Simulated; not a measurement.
A 6-atom cell of HgS (P3_221) from a materials database was relaxed with 3 functionals in a plane-wave code, cell and atoms free, the symmetry of the start kept (meshes: PBE-D3(BJ) 6×6×2, r2SCAN+rVV10 6×6×4, PBE-D4 6×6×4). Spin-unpolarised throughout; all numbers are computed.

The r2SCAN+rVV10 result:
```
Hg S
1.0
     4.16018    0.00000    0.00000
    -2.08009    3.60283    0.00000
     0.00000    0.00000    9.53593
Hg S
3 3
Direct
  0.27697 0.00000 0.66667
  0.72303 0.72303 0.00000
  0.00000 0.27697 0.33333
  0.50758 0.00000 0.16667
  0.49242 0.49242 0.50000
  0.00000 0.50758 0.83333
```

The symmetry is P3_221 (No. 154, trigonal); conventional cell a = 4.160 Å, c = 9.536 Å, 23.82 Å³ an atom. Hg has 2 S at 2.39 Å; S has 2 Hg at 2.39 Å.

Question: What lattice does PBE-D3(BJ) give?

Answer: a = 4.164 Å, c = 9.522 Å; the volume differs by 0.0 % from r2SCAN+rVV10's. Around Hg lie 2 S at 2.40 Å; around S lie 2 Hg at 2.40 Å.

Question: What lattice does PBE-D4 give?

Answer: a = 4.166 Å, c = 9.517 Å; the volume differs by +0.1 % from r2SCAN+rVV10's. Hg has 2 S at 2.40 Å; S has 2 Hg at 2.40 Å.

Wall-clock times with 6 atoms in the input: PBE-D4 relaxation, 11 s; PBE-D3(BJ) relaxation, 22 s; PBE band structure, 25 s; r2SCAN+rVV10 relaxation, 1.7 min. They ran on 2 threads of AMD EPYC 7R13 (Zen 3). Each time covers all that its run computed. The hosts were shared, so the times are rough. The program was a development build.
